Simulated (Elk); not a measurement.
An Elk run on LiPb with settings drawn from a wide range, so not all are converged; totals and levels move with the basis, and no second program has checked them. All numbers below come from DFT, PBEsol, all-electron APW+lo, Dirac cores, scalar-relativistic bands in Elk 11.2.3 with local patches. Elk's input is in atomic units.

Command: `OMP_NUM_THREADS=1 elk` The run took about 37 s on 1 thread of a shared machine.

```
tasks
  0
  110
  115
  195

xctype
  22

rgkmax
  8.5

gmaxvr
  12

lmaxapw
  8

lmaxo
  8

lmaxi
  3

nrmtscf
  2

nempty
  8

epspot
  1e-06

epsengy
  1e-05

maxscl
  100

swidth
  0.0005

stype
  3

lradstp
  4

mixtype
  3

hmaxvr
  4

tforce
  .true.

sppath
  './'

avec
  6.57360691398 0.00000000000 0.00000000000
  0.00000000000 6.57360691398 0.00000000000
  0.00000000000 0.00000000000 6.57360691398

atoms
  2
  'Li.in'
  1
  0.000000000000 0.000000000000 0.000000000000   0.000 0.000 0.000
  'Pb.in'
  1
  0.500000000000 0.500000000000 0.500000000000   0.000 0.000 0.000

ngridk
  8 8 8
```

Muffin-tin radii in the species files: Pb 2.52, Li 1.62 bohr.

Structure from Materials Project entry mp-2314 (possibly hypothetical), not relaxed further. The listed cell was then made from it by scaling, straining or moving an atom.

Spin–orbit coupling is left out, though it moves levels of the heavy atoms by tenths of an eV or more.

Problem. What does the run give?

Solution. It converged; total energy -20930.5400 Ha, charge error 0.0044 e; sphere charges Li1 2.07, Pb2 79.76 e; gap none; 16 SCF iterations.
